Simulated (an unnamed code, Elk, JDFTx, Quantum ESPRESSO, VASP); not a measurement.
## GaP: programs and potentials compared

```
Ga P
1.0
     0.00000    2.72525    2.72525
     2.72525    0.00000    2.72525
     2.72525    2.72525    0.00000
Ga P
1 1
Cartesian
  0.0000 0.0000 0.0000
  4.0879 4.0879 4.0879
```

Alike in all runs: task band structure; functional PBEsol; k mesh 8 × 8 × 8; occupations fermi-dirac, width 0.05 eV; no spin polarisation; no spin-orbit coupling. Pressure is positive in compression and, in plane waves, holds the error of the finite cutoff. Gaps are the smaller of the mesh's and the band path's.

```tsv
program and potentials	plane-wave cutoff (eV)	notes	band gap (eV)	pressure (GPa)
JDFTx, PseudoDojo-SR-PBEsol-0.4.1-standard	1088	9 valence electrons an atom on average	1.47	-
unnamed code, all-electron LAPW, scalar-relativistic	-	-	1.47	-0.57
Quantum ESPRESSO, GBRV 1.5 PBEsol	612	12 valence electrons an atom on average	1.47	-0.98
Elk, all-electron APW+lo	-	-	1.47	-
VASP, PBE PAW files Ga_d, P, 520 eV	520	potentials made for PBE; 9 valence electrons an atom on average	?	?
```

Task: Estimate from the other rows what the run with VASP, PBE PAW files Ga_d, P, 520 eV gave.

Result: Band gap 1.47 eV; pressure -0.61 GPa. The other rows, which needn't bracket it: band gap 1.47; pressure -0.98 to -0.57.

Run times:

- JDFTx: on 1 thread of an Intel Xeon 6975P-C (Granite Rapids), started by `jdftx -c 1 -i bands.in -o bands.out`.
- unnamed code: 16 s of wall time on 1 thread of an Arm Neoverse V1, started by `dft run input.yaml --threads 1 --pin off --max-ram 3072MiB --backend cpu --events-out ev --progress --plain --runs-dir out`.
- Quantum ESPRESSO: on 1 thread of an Arm Neoverse V1, started by `OMP_NUM_THREADS=1 pw.x -in pw.in > pw.out; OMP_NUM_THREADS=1 pw.x -in bands.in > bands.out`.
- Elk: on 2 threads of an Intel Xeon Platinum 8488C (Sapphire Rapids), started by `OMP_NUM_THREADS=2 elk`.
- VASP: on 1 core of an Intel Xeon Platinum 8488C (Sapphire Rapids), started by `mpirun -np 1 vasp_std > vasp.out`.

Each time is that of a single run on a shared host, so it is rough. A run may also have computed things that aren't shown. The unnamed code was a development build. Quantum ESPRESSO was version 7.5.
